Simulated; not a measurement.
Point defect: H interstitial in BN

Computed with an electronic-structure code, DFT PBE, scalar-relativistic, plane waves, PAW. Settings: 420 eV cutoff, 3×3×3 k-mesh, Gaussian smearing of 0.01 eV, collinear spin in charge 0 alone.

Host crystal, relaxed:

```
B N
1.0
     2.51218    0.00000    0.00000
    -1.25609    2.17561    0.00000
     0.00000    0.00000    8.34316
B N
2 2
Cartesian
  0.0000 1.4504 2.0858
  1.2561 0.7252 6.2574
  0.0000 1.4504 6.2574
  1.2561 0.7252 2.0858
```

Supercell of 48 atoms, rows in host cell vectors: 0 0 1; 2 -2 0; 2 4 0. Atoms relax at the host's cell, keeping the symmetry that the supercell leaves at the site. The cell is small, so energies carry finite-size errors of tenths of an eV. The host's Kohn–Sham gap is 4.40 eV. Atoms are taken from and returned to the elements' standard states. Charged cells are corrected for image charges with the computed static dielectric tensor (mean 4.4) and aligned with the host's potential at far atoms (alignment terms reach 0.05 eV; the program doubts the alignment in some charges, where it is up to 0.05 eV). No band-filling term is added, and the Fermi level counts from the host's valence band top.

Defect: H interstitial at (0.000, 0.000, 0.000) of the host cell.

What is the formation energy of the neutral defect?

2.45 eV.

Does the neutral defect carry a moment, and how do its surroundings relax?

It changes the cell's moment by 1.00 μB. The nearest neighbours before are 6 N at 2.54 Å, 6 B at 2.54 Å; after relaxation the atoms near the site are 6 B at 2.71 Å, 6 N at 2.72 Å; the largest move is 0.22 Å.

Charges +1, 0, -1 were computed. Which is stable where in the gap?

Among the charges computed the stable one is 0 at the valence band top, changing to -1 at 3.22 eV. Other sites of the defect weren't tried. Levels between neighbouring charges: (+1/0) -0.54 eV, (0/-1) 3.22 eV.

Timing: 7 of the runs behind this (inputs of 2 to 49 atoms) took 0.82 s to 5.4 min of wall time each (median 11 s), on 1 to 8 threads of Arm Neoverse N1 or Arm Neoverse V1 (where recorded). For example: PBE single point (48 atoms), 11 s on 4 threads; PBE relaxation (3 runs, 49 atoms), 2.7 to 5.4 min each on 4 threads. The times give a sense of scale, and aren't a controlled comparison. Some machines were shared, so the times are rough. The program was a development build.
